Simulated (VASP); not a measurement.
A run of VASP 6.6.1 is set up as follows.

File INCAR:

```
PREC = Accurate ; ENCUT = 450
EDIFF = 1E-7 ; ISMEAR = 0
SIGMA = 0.02 ; LREAL = False
LASPH = True ; NELM = 60
ALGO = Normal ; ISIF = 2
LWAVE = False ; LCHARG = False
GGA = PE
```

File KPOINTS:

```
regular mesh
0
Gamma
  5 3 5
```

POSCAR

```
GaAs
1.0
    2.6750630000      0.0000000000      0.0000000000
    0.0000000000      5.2694780000      0.0000000000
    0.0000000000      0.0000000000      2.8221000000
As Ga
1 1
Direct
    0.0000000000      0.0000000000      0.0006130000
    0.0000000000      0.5000000000      0.6493870000
```

Potentials or basis: VASP PAW PBE potentials, release 64 (As_GW, Ga_d_GW).

Run with:

```console
$ cat potpaw_PBE.64/As_GW/POTCAR potpaw_PBE.64/Ga_d_GW/POTCAR > POTCAR
$ mpirun -np 1 vasp_std > vasp.out
```

(1) Estimate the largest force.

(2) Estimate the band gap on the k mesh.

Results:

(1) 0.059 eV/Å.

(2) none (metal or under the smearing width).

Caveat: the k mesh is coarse (spacing up to 0.47 Å⁻¹), so the values aren't converged.

Cost: the PBE single point behind this (2 atoms in its input) needed 26 s of wall time on one MPI rank of Intel Xeon Platinum 8259CL (Skylake/Cascade Lake). The host was shared with other jobs, which can slow a run.
